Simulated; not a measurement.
**BeCo: zone-centre modes under pressure**

BeCo, Pm-3m, a = 2.566 Å. The structure is a COD entry; whether it is the stable form wasn't checked. The program: PBEsol, PAW, 420 eV, Γ-centred 16×16×16 mesh on 2 atoms, Gaussian smearing 0.20 eV; collinear spin, largest moment 0.4 μB. Cell and atoms are relaxed at each pressure with the symmetry kept; optical modes at Γ by linear response, in cm⁻¹, the highest.

| P (GPa) | V (Å³/atom) | ω1 |
| --- | --- | --- |
| 0 | 8.450 | 542.0 |
| 5 | 8.263 | 559.8 |
| 15 | 7.941 | ? |

Q: Get the mode's Grüneisen parameter γ = −d ln ω/d ln V from the other rows and predict the missing frequency.

A: ln(V/V0) = 0.0000, -0.0224, -0.0621; a line through ln(ω/ω0) of the 2 known rows gives ω1: γ = 1.443, predicted 592.8, computed 591.8. The miss is 0.2 %, or 2 % of the shift under pressure, so a constant γ serves at that level. In a metal these frequencies hang on the mesh and smearing.

Run times: 3 timed runs behind this (PBEsol phonon) took 59 to 94 s of wall time each, on one thread of Arm Neoverse N1 or Arm Neoverse V1. The hosts were shared, so the times are rough. The program was a development build.
